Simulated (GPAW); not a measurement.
Runs of GPAW 26.7.0 on HfTe2. The structure is trigonal, space group P-3m1 (No. 164). Conventional cell: a = 3.992 Å, b = 3.992 Å, c = 7.032 Å, α = 90.00°, β = 90.00°, γ = 120.00°. Around Hf (site symmetry -3m) lie 6 Te at 2.89 Å. Te (site symmetry 3m) is surrounded by 3 Hf at 2.89 Å. The cell is a database's computed one.

```csv
task,level,potentials or basis,spin,cell,k mesh,smearing,optimizer,fmax,max steps,target pressure,convergence,gap on the mesh (eV),pressure (GPa),largest force (eV/Å)
single point,PBE,"GPAW PAW data sets (gpaw-data 1.2.1), pw",off,as given,8 × 8 × 4,gaussian 0.011 eV,-,-,-,-,-,none,0.5,0.20
relaxation of cell and atoms,PBE,"GPAW PAW data sets (gpaw-data 1.2.1), pw",off,relaxed to 10 GPa,8 × 8 × 4,fermi-dirac 0.05 eV,LBFGS,0.01 eV/Å,40,10 GPa,density=1e-05 forces=0.0001,none,10.0,-
band structure,PBE,"GPAW PAW data sets (gpaw-data 1.2.1), pw",off,as given,8 × 8 × 4,fermi-dirac 0.05 eV,-,-,-,-,-,-,0.5,0.20
band structure,LDA,"the program's PAW data sets (release 1.2.1) made for this functional, pw",off,as given,8 × 8 × 4,fermi-dirac 0.05 eV,-,-,-,-,-,-,(a),0.25
band structure,PBE,"GPAW PAW data sets (gpaw-data 1.2.1), pw","SOC, no magnetisation",as given,6 × 6 × 3,fermi-dirac 0.05 eV,-,-,-,-,-,-,0.5,0.22
```

Alike in all rows: cutoff (eV) 600.

Task: Estimate the missing entries.

Result: (a) -3.9.

Caveats: this functional lacks dispersion, which binds the layers, so the pressure and a relaxed spacing across them are unreliable (some runs); spin-orbit coupling is left out, which moves the levels of the heavy elements (some runs); the real-space grid changes only in steps as the cell moves (some runs); spin-orbit coupling was added after a scalar SCF, so levels and gaps hold it while energy, forces, pressure and moments don't (some runs); this program's spin-orbit splittings come out too wide for heavy elements (some runs).

A k mesh can miss the band edges, and rows without SOC leave out spin-orbit coupling on Hf, Te.

A gap of «none» marks a metal or a gap under the smearing width.

Wall-clock times with 3 atoms in the input: PBE single point, 76 s; LDA band structure, 3.1 min; PBE band structure (2 runs), 2.6 to 3.8 min each; PBE cell relaxation, 12 min. They ran on one thread of Arm Neoverse N1. The times give a sense of scale, and aren't a controlled comparison. The hosts were shared, so the times are rough.
